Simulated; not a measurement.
Crystal: YNiC2.

```
Y Ni C
1.0
     3.61052    0.00000    0.00000
     0.00000    2.24280    2.99123
     0.00000   -2.24280    2.99123
Y Ni C
1 1 2
Direct
  0.00000 0.00314 0.00314
  0.50000 0.61343 0.61343
  0.50000 0.15059 0.45584
  0.50000 0.45584 0.15059
```

The cell is a database's computed one.

Program: an electronic-structure code. Alike in all runs: task band structure; potentials or basis built-in PAW; cell as given; smearing fermi-dirac 0.05 eV.

Question: Order these runs on this cell by their pressure, lowest first.
A. level PBEsol; spin non-collinear, ferromagnetic start, SOC; k mesh 5 × 6 × 6; cutoff (eV) 420
B. level r2SCAN; spin non-collinear, ferromagnetic start, SOC; k mesh 5 × 6 × 6; cutoff (eV) 500
C. level BLYP; spin collinear, ferromagnetic start; k mesh 7 × 8 × 8; cutoff (eV) 420
D. level LDA; spin collinear, ferromagnetic start; k mesh 7 × 8 × 8; cutoff (eV) 420

Answer: D (-8.3 GPa), A (-3.6 GPa), B (-0.3 GPa), C (8.2 GPa).

Caveats: the PAW data sets come from PBE, with cores solved anew for the run's functional, which leaves a small shift of forces and pressure; the magnetic or orbital state may not be the lowest (some runs); the potentials were made for another functional, which shifts forces and pressure (some runs).

Not every run made on this cell is shown here.

Wall times with 4 atoms in the input: LDA band structure, 15 s on 2 threads; BLYP band structure, 29 s on 2 threads; PBEsol band structure with spin-orbit coupling, 68 s on 2 threads; r2SCAN band structure with spin-orbit coupling, 7.3 min on one thread. They ran on various Intel Xeon processors. Each time covers all that its run computed. The hosts were shared, and the program was a development build.
